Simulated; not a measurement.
**SrIr2 (Fd-3m): electronic heat capacity and spin susceptibility from the density of states**

All numbers below come from an electronic-structure code, DFT PBE, scalar-relativistic, plane waves, PAW.

Cutoff 420 eV; k points 8×8×8 on the computed 6-atom cell (Γ-centred); Gaussian smearing, width 0.10 eV; no spin polarisation.

Relaxed cell: Fd-3m, a = 7.746 Å, b = 7.746 Å, c = 7.746 Å, α = 90.00°, β = 90.00°, γ = 90.00°, 6 atoms in the primitive cell. Whether it is the stable form of this composition wasn't checked.

The density of states at the Fermi level is 7.784 states/eV in the cell of 6 atoms (2 formula units; both spins, tetrahedra on a 12×12×12 mesh).

Q: What Sommerfeld coefficient and Pauli susceptibility does this give?

A: Per formula unit N(E_F) = 3.892 states/eV. γ = (π²/3) k_B² N(E_F) N_A = 2.357 mJ/(mol K²) per state/eV, so γ = 9.2 mJ/(mol K²), a mole of formula units. χ_P = μ_B² N(E_F) N_A = 3.23×10⁻⁵ emu/mol per state/eV gives 12.6×10⁻⁵ emu/mol. This is the bare band result: a measured γ of the same phase is as a rule larger by a factor 1 + λ from phonons and spin fluctuations, the spin part of χ is larger by the Stoner factor, and a measured χ also holds orbital and core terms. N(E_F) at one energy is sensitive to the mesh where the density of states has sharp peaks.

Spin-orbit coupling is left out, which matters for the bands of heavy elements.

Cost: 1 run of about 1 core-minutes, on Arm Neoverse V2 (shared hosts).